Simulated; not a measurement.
# Relaxation of SiRu

Computed with DFT PBE, scalar-relativistic, plane waves, PAW. Run with 420 eV cutoff, 10×6×10 k-mesh, Gaussian smearing of 0.10 eV, no spin polarisation.

What was changed in TiSi: Ti → Ru on all its sites, cell and atoms relaxed.

Command:

```bash
dft run input.yaml --threads 2 --pin off --max-ram 5120MiB --backend cpu --events-out ev --progress --plain --runs-dir out
```

Input:

```yaml
crystal:
  lattice:
    - [3.5024646051, 0.0, 0.0]
    - [0.0, 7.3604086063, 0.0]
    - [0.0, 0.0, 4.0756928652]
  atoms:
    - { symbol: Ru, position: [0.0, 0.5, 0.0507493106] }
    - { symbol: Ru, position: [0.5, 0.5, 0.5507514649] }
    - { symbol: Ru, position: [0.5, 0.0, 0.5507495166] }
    - { symbol: Ru, position: [0.0, 0.0, 0.0507494235] }
    - { symbol: Si, position: [0.0, 0.7499985129, 0.5507500907] }
    - { symbol: Si, position: [0.0, 0.2500014871, 0.5507500907] }
    - { symbol: Si, position: [0.5, 0.2500013672, 0.0507500514] }
    - { symbol: Si, position: [0.5, 0.7499986328, 0.0507500514] }
basis:
  ecutwfc: 420
kpoints:
  mp_grid: { grid: [10, 6, 10] }
hamiltonian:
  xc: pbe
scf:
  occupations: { method: gaussian, width: 0.1 }
output:
  forces: true
  stress: true
  eigenvalues: true
relax:
  adjacent_minimum: "off"
  f_tol: 0.01
  max_steps: 60
  cell: { stress_tol: 0.1 }
```

F is the free energy. Steps run on the plane waves of an earlier cell, but the last one, and at times one on the way, on a freshly chosen basis, so a repeated geometry can differ a little in energy.

Steps:

```tsv
step	F − F(1) (eV)	largest force component (eV/Å)	V (Å³/atom)	P (GPa)
1	0.0000	0.000	13.134	0.26
2	-1.0290	0.000	13.149	-2.18
3	-1.8041	0.000	12.758	3.12
4	-2.8262	0.000	12.681	1.96
5	-3.5027	0.000	12.505	3.40
6	-3.5472	0.000	12.808	-3.66
7	-3.5850	0.000	12.630	-0.21
8	-3.5863	0.000	12.618	-0.04
9	-3.5864	0.000	12.616	0.00
10	-3.6342	0.000	12.616	0.83
11	-3.6394	0.000	12.654	0.02
12	-3.6395	0.000	12.655	0.00
13	-3.6396	0.000	12.655	0.00
```

Relaxed structure:

```
CELL_PARAMETERS angstrom
4.15003 0.00000 0.00000
0.00000 5.87696 0.00000
0.00000 0.00000 4.15096
ATOMIC_POSITIONS crystal
Ru 0.00000 0.50000 0.05075
Ru 0.50000 0.50000 0.55075
Ru 0.50000 0.00000 0.55075
Ru 0.00000 0.00000 0.05075
Si 0.00000 0.75000 0.55075
Si 0.00000 0.25000 0.55075
Si 0.50000 0.25000 0.05075
Si 0.50000 0.75000 0.05075
```

The structure is cubic, space group Pm-3m (No. 221). The conventional cell has a = 2.936 Å, b = 2.936 Å, c = 2.936 Å, α = 90.00°, β = 90.00°, γ = 90.00°. Around Ru (site symmetry m-3m) lie 8 Si at 2.54 Å. Si (site symmetry m-3m) has 8 Ru at 2.54 Å as nearest neighbours.

The run converged. The run took 5.8 min on 2 threads of Intel(R) Xeon(R) Processor @ 2.70GHz, with other jobs on the host, peak memory 0.81 GiB.